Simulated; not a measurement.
CaSnB₂O₆: settings compared

input.yaml:

```yaml
crystal:
  lattice:
    - [2.441247, 4.228362, 0.0]
    - [-2.441247, 4.228362, 0.0]
    - [-2.441247, 1.409451, 5.387025]
  atoms:
    - { symbol: Ca, position: [0.0, 0.0, 0.0] }
    - { symbol: Sn, position: [0.5, 0.0, 0.5] }
    - { symbol: B, position: [0.2395, 0.521, 0.7185] }
    - { symbol: B, position: [0.7605, 0.479, 0.2815] }
    - { symbol: O, position: [0.508, 0.219, 0.7251] }
    - { symbol: O, position: [0.273, 0.7829, 0.7251] }
    - { symbol: O, position: [0.9441, 0.5479, 0.7251] }
    - { symbol: O, position: [0.492, 0.781, 0.2749] }
    - { symbol: O, position: [0.727, 0.2171, 0.2749] }
    - { symbol: O, position: [0.0559, 0.4521, 0.2749] }
  symmetry: { tolerance: 0.0003 }
kpoints:
  mp_grid: { grid: [5, 5, 5], shift: [0, 0, 0] }
magnetization:
  spin_polarized: false
scf:
  occupations: { method: gaussian, width: 0.0757 }
hamiltonian:
  pseudopotentials: { kind: paw }
  xc: pbe
basis:
  ecutwfc: 420
output:
  forces: true
  stress: true
  eigenvalues: true
  write_density: true
  write_potential: true
  elf: true
  volumetric_format: npy
```

Launch command:

```bash
dft run input.yaml --threads 1 --pin off --max-ram 2560MiB --backend cpu --events-out ev --progress --plain --runs-dir out
```

Origin of the cell: a database entry, scaled a little.

Output of this run (shortened):

```
Warning: crystal.lattice misses the space group found at crystal.symmetry.tolerance 3.0e-4 in a digit that the deck types, which is why this is a warning: making the lattice exact moves one o […]
Pseudopotentials: kind: paw
Pseudopotential: Ca, paw, valence charge 10, recommended cutoff 420 eV (normal), Ca.paw
Pseudopotential: Sn, paw, valence charge 14, recommended cutoff 420 eV (normal), Sn.paw
Pseudopotential: B, paw, valence charge 3, recommended cutoff 420 eV (normal), B.paw
Pseudopotential: O, paw, valence charge 6, recommended cutoff 420 eV (normal), O.paw
Functional definition: PBE
  exchange = pbe_x(kappa = kappa, mu = beta*pi^2/3)
  correlation = pbe_c(beta = beta)
Crystal: 10 atoms, lattice volume = 111.215 Å³
Basis set: ecut = 420 eV, 2173 PW (Γ), exchange–correlation on 72×72×90 points (8 copies of the dense FFT grid, shifted against one another)
Bands: 43, of which v1, the nominal top of the filled ones, is band 33 counted from 1 (32 counted from 0)
[… 11 lines left out …]
Initial density: superposition of atomic densities (neutral atoms: chi_scale 0, normalization atom), corrected by the library's trained network
Functional: x = pbe(κ = 0.804, μ = 0.219515), c = pbe(β = 0.066725)
SCF iter   1: F=—  HF=-11566.691719 eV  Δρ=1.16e-3  dr2=4.66e-4  defer=15
SCF iter   2: F=—  HF=-11566.697746 eV  Δρ=6.71e-4  dr2=1.95e-4  defer=24
SCF iter   3: F=—  HF=-11566.698188 eV  Δρ=3.77e-4  dr2=5.14e-5  defer=24
SCF iter   4: F=—  HF=-11566.698447 eV  Δρ=6.80e-5  dr2=3.98e-6  defer=24
SCF iter   5: F=—  HF=-11566.698447 eV  Δρ=3.26e-5  dr2=1.05e-6  defer=24
SCF iter   6: F=-11566.698448 eV  HF=-11566.698448 eV  Δρ=8.16e-6  dr2=8.65e-8
SCF 1 converged in 6 iterations: F = -11566.698448 eV  dr2 = 8.65e-8
SCF converged after 6 iterations
Free energy (F): -11566.698448 eV
Harris-Foulkes:  -11566.698448 eV  (|F-HF|=2.03e-8)
Internal energy: -11566.698448 eV  (E = F + TS)
E sigma→0 (E₀):  -11566.698448 eV
Fermi energy:    8.180325 eV
--- Per-component energies (eV) ---
  E_band       = -293.237713
  E_kinetic    = 1626.787609
  E_local      = -3937.160133  (includes V_loc(G=0)·N_el)
  E_nonlocal   = 347.249912
  E_hartree    = 1619.438114
  E_xc         = -1024.521914
  E_vxc        = -906.467793  (∫ρ·V_xc dr)
  E_paw        = -6116.266048  (= ΣΔE_a)
  E_vpaw       = -662.538150  (= ΣTr[D̂ρ^β])
  E_aug_tail   = 0.015143  (compensation charges beyond the density's cutoff)
  E_ewald      = -4082.241130
  E_smearing   = -0.000000  (= −TS)
  Σ components = -11566.698448   (vs F -11566.698448, Δ=0.00e0)
--- Forces (eV/Å), atoms counted from 1 ---
  atom   1  Ca     0.000000     0.000000     0.000000
  atom   2  Sn    -0.000000     0.000000     0.000000
  atom   3  B      0.000000     0.000000    -0.107480
  atom   4  B     -0.000000    -0.000000     0.107480
  atom   5  O     -0.180991     0.257162     0.269680
  atom   6  O     -0.132214    -0.285324     0.269680
  atom   7  O      0.313204     0.028161     0.269680
  atom   8  O      0.180991    -0.257162    -0.269680
  atom   9  O      0.132214     0.285324    -0.269680
  atom  10  O     -0.313204    -0.028161    -0.269680
  max |Σ_I F_I| component: 1.11e-16 eV/Å
--- Stress (GPa, compression-positive) ---
        3.639973      -0.000029      -0.000000
        0.000029       3.639973      -0.000000
        0.000000      -0.000000       3.663458
  P = ⅓ Tr σ = 3.6478 GPa (36.478 kbar)
```

The same input was run again with these changes:

1. `scf.occupations.method` gaussian → fermi_dirac; `scf.occupations.width` 0.0757 → 0.05
2. `total_charge` default → 1; `hamiltonian.dispersion` default → d3bj
3. `scf.lower_state_search` default → light
4. `scf.initial_density.chi_scale` default → 0.3

| run | end | SCF iterations | P (GPa) | max force component (eV/Å) | gap on mesh (eV) | moment (μB) | ΔE(σ→0) (meV/atom) |
| --- | --- | --- | --- | --- | --- | --- | --- |
| base | converged | 6 | 3.65 | 0.313 | 4.10 | – | 0 |
| 1 | converged | 7 | 3.65 | 0.313 | 4.10 | – | 0.00 |
| 2 | converged | 8 | – | 0.522 | – | – | – |
| 3 | converged | 6 | 3.65 | 0.313 | 4.10 | – | 0.00 |
| 4 | converged | 12 | 3.65 | 0.313 | 4.10 | – | 0.00 |

Energies are compared only where functional, datasets, charge and starting cell are the same.

Run 2: charged cell with a uniform background, whose pressure depends on convention; no moments, though an odd count or open d shells may carry them; the k mesh is coarse if the cell is a metal.

The base run took 9.1 s on 1 thread of Arm Neoverse V2, with other jobs on the host, peak memory 0.41 GiB, from the program's own first density.
